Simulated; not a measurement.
## CeS: pressure against volume per atom

All results are calculated. Periodic Kohn-Sham DFT of a crystal at fixed atoms; pressure and stress are positive in compression; the energy is the free energy less that of spherical unpolarised free atoms; site moments are those in the method's own spheres, positive along +z.

Cell of the first row (space group Fm-3m, No. 225):
```
cell vectors (Å)
   0.0000     2.8032     2.8032
   2.8032     0.0000     2.8032
   2.8032     2.8032     0.0000
atoms (fractions of the cell vectors)
Ce  0.00000  0.00000  0.00000
S   0.50000  0.50000  0.50000
```

Settings of every row: method frozen-core PAW; functional PBE; relativity scalar; k mesh 10x10x10; filling fermi-dirac; smearing width 0.03 eV; wave cutoff 420 eV; paw set soft_2.

Atom start moment: 0 on all atoms.

Limits: no spin-orbit coupling on heavy atoms; open f shell, the state may not be the lowest; the cell comes from a prototype or a list of computed structures and needn't be the stable phase.

| row | volume per atom (Å³) | pressure (GPa) |
| --- | --- | --- |
| 1 | 22.027 | 4.078 |
| 2 | 22.486 | 2.018 |
| 3 | 22.945 | ? |
| 4 | 23.404 | -1.468 |
| 5 | 23.863 | -2.938 |

Question: what pressure should row 3 give?

Worked fit of pressure. Take u = (V_r/V)^(2/3) − 1 with V_r = 22.945 Å³ an atom, which is twice the finite (Eulerian) strain; such expansions in the strain, on which the Birch-Murnaghan equation of state is built, carry the rest volume and the bulk modulus. The shown rows have u = 0.02759, 0.01356, -0.01312, -0.02581. Least squares give pressure = 0.1772 + 130.655 × u + 387.6 × u² GPa; a straight line predicts inner rows, each left out in turn, worse (root mean square 0.16 against 0.0055 GPa). The rows lie off it by 0.001, -0.002, 0.002, -0.001. The withheld row has u = 0, so the fit gives 0.1772 + 130.655 × (0) + 387.6 × (0)² = 0.177 GPa.

The calculation gave 0.177 GPa. The fit meets it to the printed digit.

Run times: 5 timed runs behind this (inputs of 2 atoms) took 3.3 to 12 s of wall time each (median 3.7 s), on one thread (processor not recorded). Launch command: `dft run input.yaml --threads 1 --pin off --max-ram 3072MiB --backend cpu --events-out ev --progress --plain --runs-dir out`. The program was a development build.
